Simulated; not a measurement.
# Mg3Si: the effect of functional

The system is Mg3Si.

```xyz
4
Lattice="3.0634 0.0000 0.0000 0.0000 4.8344 0.0000 0.0000 0.0000 5.0903" Properties=species:S:1:pos:R:3 pbc="T T T"
Si    1.5317    0.0000    0.8367
Mg    1.5317    2.4172    4.2829
Mg    0.0000    2.4172    1.6618
Mg    0.0000    0.0000    3.3991
```

The cell comes from a database or a generator and needn't be the stable form of this composition.

The cell isn't the ideal one: volume scaled by 0.94.

Alike in all runs:

- Program: an electronic-structure code
- Task: single point
- Potentials or basis: built-in PAW
- k mesh: 9 × 6 × 5
- Occupations: fermi-dirac, width 0.05 eV
- Spin: no spin polarisation

**Question.** One run gave: pressure 0.0 GPa; largest force 0.03 eV/Å. Which functional did it use?
A. PBE
B. r2SCAN
C. LDA

**Answer.** C.

```tsv
functional	cutoff	pressure (GPa)	largest force (eV/Å)
LDA	420 eV (not typed: the program's choice for these potentials)	0.0	0.03
r2SCAN	500 eV (not typed: the program's choice for these potentials)	2.2	0.04
PBE	420 eV (not typed: the program's choice for these potentials)	3.1	0.04
```

Caveats: the PAW data sets come from PBE, with cores solved anew for the run's functional, which leaves a small shift of forces and pressure (some runs).

Wall-clock times with 4 atoms in the input: PBE single point, 3.8 s; LDA single point, 3.9 s; r2SCAN single point, 9.1 s. They ran on 2 threads of Arm Neoverse V2. This isn't a like-for-like benchmark. The hosts were shared, so the times are rough. The program was a development build.
